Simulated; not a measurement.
Debugging an optical spectrum of BN, space group P1 (the DFT code, driven from Python).

`optics_bn.py`
```python
'''Independent-particle optical spectrum of BN.'''

import dft as az
import numpy as np

FUNCTIONAL = 'pbesol'
DISPERSION = 'd3bjatm'
CUTOFF = 550
KGRID = (10, 10, 8)

system = (
    az.Lattice.of([2.508041, 0.0, 0.0], [-1.246711, 2.176231, 0.0], [-0.630665, -1.088116, 3.02254])
    .atom('B', [0.979643, 0.983499, 0.001806])
    .atom('N', [0.668506, 0.332385, 0.984999])
)

job = (
    system.calculation()
    .occupations(az.OccupationsMethod.FIXED)
    .functional(FUNCTIONAL, dispersion=DISPERSION)
    .basis(CUTOFF)
    .kpoints(*KGRID)
    .pseudopotentials('paw')
    .optics(energy_step=0.05, nscf_kmesh=(12, 12, 8), spectra_wanted_up_to=6)
)
out = job.run(cores=2, threads=1, pin='off')
spectra = out.optics()
energy, filling = np.asarray(spectra.photon_energy_ev), spectra.band_filling
gapped = filling.kind == 'insulating'
eps1 = np.asarray(filling.eps1 if gapped else filling.eps1_interband)[:3].mean(axis=0)
eps2 = np.asarray(filling.eps2 if gapped else filling.eps2_interband)[:3].mean(axis=0)
print('filling:', filling.kind, '- valid up to', round(spectra.valid_up_to_ev, 2), 'eV,', spectra.n_bands, 'bands')
top = min(12, spectra.valid_up_to_ev)
# mean of xx, yy and zz; between bands only where the bands are partly filled
print('E (eV)    eps1      eps2')
for e in np.arange(0.5, top + 0.01, 0.5):
    print(f'{e:5.1f} {np.interp(e, energy, eps1):9.3f} {np.interp(e, energy, eps2):9.3f}')
if gapped:
    print('eps_inf, bands beyond those summed included:', np.round(filling.eps_inf[:3], 3))
print('f-sum electrons:', np.round(filling.get('f_sum_n_eff'), 3))
```

Output of `python optics_bn.py`:
```text
Traceback (most recent call last):
  File "optics_bn.py", line 26, in <module>
    out = job.run(cores=2, threads=1, pin='off')
TypeError: Calculation.run() got an unexpected keyword argument 'cores'
```

Find the fault and give the corrected script.

The fault: run() has no such keyword. The change:

```diff
--- before
+++ after
@@ -25,3 +25,3 @@
 )
-out = job.run(cores=2, threads=1, pin='off')
+out = job.run(threads=1, pin='off')
 spectra = out.optics()
```

The mended script runs so:

```console
$ python optics_bn.py
filling: insulating - valid up to 12.97 eV, 8 bands
E (eV)    eps1      eps2
  0.5     4.543     0.000
  1.0     4.600     0.000
  1.5     4.701     0.000
  2.0     4.859     0.000
  2.5     5.098     0.000
  3.0     5.464     0.000
  3.5     6.073     0.000
  4.0     7.326     0.000
  4.5    10.749     3.290
  5.0     7.760     9.264
  5.5     1.767     6.583
  6.0     1.710     5.318
  6.5     0.528     4.627
  7.0     0.325     2.521
  7.5     1.005     1.675
  8.0     1.638     1.253
  8.5     2.283     1.027
  9.0     3.369     0.987
  9.5     3.008     3.343
 10.0     2.377     2.238
 10.5     2.553     2.034
 11.0     3.061     2.314
 11.5     3.147     2.349
 12.0     3.300     2.542
eps_inf, bands beyond those summed included: [5.142 5.684 3.454]
f-sum electrons: [5.25  5.199 3.32 ]
```

What to keep in mind:
- Averages over directions belong to no single polarisation, least of all in layered crystals.
- This cell is a computed structure, which may not be the phase found in nature.
- Independent-particle spectra on Kohn-Sham bands hold no excitons, and semilocal gaps are too small.
- Finished in 97 s on 1 thread of Arm Neoverse V2 (shared host), peak memory 0.76 GiB.
